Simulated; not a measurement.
## ZrPbO3: the effect of target pressure

The system is ZrPbO3.

```
Pb Zr O
1.0
     4.20893    0.00000    0.00000
     0.00000    4.20893    0.00000
     0.00000    0.00000    4.20893
Pb Zr O
1 1 3
Direct
  0.50000 0.50000 0.50000
  0.00000 0.00000 0.00000
  0.00000 0.50000 0.00000
  0.00000 0.00000 0.50000
  0.50000 0.00000 0.00000
```

The cell is a database's computed one.

Alike in all runs:

- Program: an electronic-structure code
- Task: relaxation of cell and atoms
- Functional: r2SCAN
- Potentials or basis: built-in PAW
- Cutoff: 500 eV (not typed: the program's choice for these potentials)
- k mesh: 6 × 6 × 6
- Occupations: fermi-dirac, width 0.05 eV
- Spin: no spin polarisation

Each run relaxes the cell or the atoms first.

```csv
target pressure,relaxed volume (Å³/atom),gap on the mesh (eV)
0 GPa,14.39,2.85
2 GPa,14.23,2.89
5 GPa,?,?
10 GPa,13.66,2.91
20 GPa,13.08,2.92
30 GPa,12.61,2.92
```

Problem. What does the run with target pressure 5 GPa give?

Solution. Relaxed volume 14.00 Å³/atom; gap on the mesh 2.90 eV.

Worked out: In Murnaghan's law V^(-B') rises as a straight line in P. The other rows fit best with B' = 4.0, V0 = 14.39 Å³/atom and B0 = 172 GPa, which gives 14.00 Å³/atom at 5 GPa, against the run's 14.00. A parabola through the other rows of the gap on the mesh, of slope 0.00446 eV per GPa there, gives 2.89 eV, against the run's 2.90.

Caveats: the plane-wave basis is chosen anew once the cell has moved, so the energies of steps on either side of that aren't comparable; spin-orbit coupling is left out, which as a rule narrows the gap of such compounds by several tenths of an eV; the PAW data sets come from PBE, with cores solved anew for the run's functional, which leaves a small shift of forces and pressure; the volume moved by over 15 % (some runs).

A k mesh can miss the band edges.

Cost: 6 timed runs behind this (r2SCAN cell relaxation; inputs of 5 atoms) took 8.7 to 11 s of wall time each (median 9.5 s), on 2 threads of Intel Xeon 6975P-C (Granite Rapids). Launch command: `dft run input.yaml --threads 2 --pin off --max-ram 5632MiB --backend cpu --events-out ev --progress --plain --runs-dir out`. The hosts were shared, and the program was a development build.
